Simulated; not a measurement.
# Varying the input for CaZn

The reference input for the program (plane-wave DFT with PAW):

```yaml
crystal:
  lattice:
    - [0.0, 3.088715, 3.088715]
    - [3.088715, 0.0, 3.088715]
    - [3.088715, 3.088715, 0.0]
  atoms:
    - { symbol: Ca, position: [0.0, 0.0, 0.0] }
    - { symbol: Zn, position: [0.5, 0.5, 0.5] }
basis:
  ecutwfc: 420
kpoints:
  mp_grid: { grid: [4, 4, 4] }
hamiltonian:
  xc: pbe
scf:
  occupations: { method: gaussian, width: 0.1 }
output:
  forces: true
  stress: true
  eigenvalues: true
```

Command:

```bash
dft run input.yaml --threads 1 --pin off --max-ram 1331MiB --backend cpu --events-out ev --progress --plain --runs-dir out
```

The run converges in 7 SCF iterations on 8 irreducible k-points: pressure -0.22 GPa, no gap.

These settings were drawn at random to show what each does; none of the numbers is a converged property of the crystal. Each trial's input is given as a difference from the reference's; energies are extrapolated to zero smearing where there is one, and pressure is positive in compression. Charged cells sit in a uniform background, and their pressures hang on that convention.

Trial 1:

```diff
 crystal:
   atoms:
-    - { symbol: Ca, position: [0.0, 0.0, 0.0] }
+    - { symbol: Ca, position: [0.0, 0.0] }
 kpoints:
-  mp_grid: { grid: [4, 4, 4] }
+  mp_grid: { grid: [1, 1, 1], shift: [0, 0, 0.5] }
 scf:
+  max_iter: 68
```

The program refuses the input:

```text
Error: YAML parse error: error: line 7 column 21: invalid length 2, expected an array of length 3
```

Next try, with these keys changed back:

```diff
 crystal:
   atoms:
-    - { symbol: Ca, position: [0.0, 0.0] }
+    - { symbol: Ca, position: [0.0, 0.0, 0.0] }
```

The run converges in 7 SCF iterations on 1 irreducible k-point: energy 780 meV per atom below the reference, pressure -0.40 GPa, gap on the sampled k-points 2.86 eV (the reference is a metal, so it comes from the sampling or the changed settings).

Trial 2:

```diff
 basis:
-  ecutwfc: 420
+  ecutwfc: 280
 kpoints:
-  mp_grid: { grid: [4, 4, 4] }
+  mp_grid: { grid: [2, 2, 2], shift: [0.5, 0.5, 0.5] }
 hamiltonian:
+  hubbard:
+    sites: [{ species: Zn, l: d, u_eff: 1.7 }]
+    projectors: ortho-atomic
 scf:
+  eigensolver: { kind: davidson, full_accuracy: true }
+  max_iter: 54
```

The run converges in 7 SCF iterations on 2 irreducible k-points: pressure 0.00 GPa, no gap. It warns that the cutoff lies under the recommended one, 420 eV for these potentials; that the count of filled bands differs between k-points; that the mesh lowers the symmetry. Under a U the state reached may not be the lowest.

Trial 3:

```diff
 scf:
+  n_extra_bands: 0
+  convergence: { dr2_threshold: "1e-11 eV" }
+  max_iter: 81
 output:
+  optics: { e_range: [0, 10], sigma: 0.2 }
```

The program refuses the input:

```text
Error: inconsistent input (scf.n_extra_bands, scf.occupations.method): n_bands = 11 leaves no empty band above the 11 bands per channel that the deck's 22 electrons occupy, and the occupations search for the Fermi level (a smearing at a finite width, or tetrahedra): a level found among occupied bands alone can fill a metal as an insulator …
```

Next try, with these keys changed back:

```diff
 scf:
-  n_extra_bands: 0
```

The run converges in 10 SCF iterations on 8 irreducible k-points: the reference's energy to 0.01 meV per atom, pressure -0.22 GPa, no gap. It warns that optics were asked on partly filled bands.

Trial 4 (volume scaled):

```diff
 crystal:
   lattice:
-    - [0.0, 3.088715, 3.088715]
-    - [3.088715, 0.0, 3.088715]
-    - [3.088715, 3.088715, 0.0]
+    - [0.0, 3.3093767213, 3.3093767213]
+    - [3.3093767213, 0.0, 3.3093767213]
+    - [3.3093767213, 3.3093767213, 0.0]
 hamiltonian:
-  xc: pbe
+  xc: rpbe
 scf:
-  occupations: { method: gaussian, width: 0.1 }
+  occupations: { method: gaussian }
+  max_iter: 80
+  convergence: { dr2_threshold: "1e-6 eV" }
```

The run converges in 6 SCF iterations on 8 irreducible k-points: pressure -2.77 GPa, no gap. It warns that the SCF threshold is loose for the forces; that the SCF threshold is loose for the stress.

Trial 5:

```diff
+total_charge: 0.5
 basis:
-  ecutwfc: 420
+  ecutwfc: "9 Ha"
+  ecutrho_ratio: 10
 hamiltonian:
+  pseudopotentials: { kind: nc }
 scf:
+  mixing: { beta: 0.49 }
+  initial_density: { chi_scale: 0, normalization: atom }
+  max_iter: 96
```

The run converges in 11 SCF iterations on 8 irreducible k-points: pressure -25.88 GPa (with the neutralising background of the charged cell) (unreliable at so low a cutoff), no gap, on another set of potentials (valence electrons Ca 10, Zn 20; in the reference Ca 10, Zn 12). It warns that the cutoff lies under the recommended one, 1143 eV for these potentials.

Trial 6 (volume scaled):

```diff
 crystal:
   lattice:
-    - [0.0, 3.088715, 3.088715]
-    - [3.088715, 0.0, 3.088715]
-    - [3.088715, 3.088715, 0.0]
+    - [0.0, 3.098976587, 3.098976587]
+    - [3.098976587, 0.0, 3.098976587]
+    - [3.098976587, 3.098976587, 0.0]
-basis:
-  ecutwfc: 420
+basis: {}
 kpoints:
-  mp_grid: { grid: [4, 4, 4] }
+  mp_grid: { grid: [2, 2, 2] }
 hamiltonian:
+  hubbard: { sites: [{ species: Zn, l: d, u_eff: 5.5 }] }
```

The run converges in 8 SCF iterations on 3 irreducible k-points: pressure -1.52 GPa, no gap. It warns that the count of filled bands differs between k-points.

Trial 7:

```diff
 crystal:
   atoms:
-    - { symbol: Zn, position: [0.5, 0.5, 0.5] }
+    - { symbol: Zn, position: [0.5, 0.5, 0.5], spin: 1.0 }
 hamiltonian:
+  dispersion: d3bjatm
 scf:
-  occupations: { method: gaussian, width: 0.1 }
+  occupations: { method: tetrahedron }
+  lower_state_search: "off"
+  max_iter: 30
+  convergence: { dr2_threshold: "1e-7 eV" }
 output:
+  populations: true
+magnetization:
+  spin_polarized: true
+  magnetic_field: 10
```

The run converges in 19 SCF iterations on 8 irreducible k-points: pressure -1.31 GPa, no gap, cell moment 0.00 μB (in the typed magnetic field). It warns that the printed bands weren't solved further after the SCF; that the starting moments were lost; that the state wasn't tested for a lower one; that the SCF threshold is loose for the stress; that forces and stress under tetrahedra may miss the energy's slope.

Wall-clock times with 2 atoms in the input, where recorded: PBE single point (4 runs), 1.3 to 23 s each; PBE+U single point (2 runs), 1.4 to 2.8 s each; RPBE single point, 2.2 s; PBE+D3(BJ)+ATM single point, 5.3 s. They ran on one thread (processor not recorded). This isn't a like-for-like benchmark. The program was a development build.
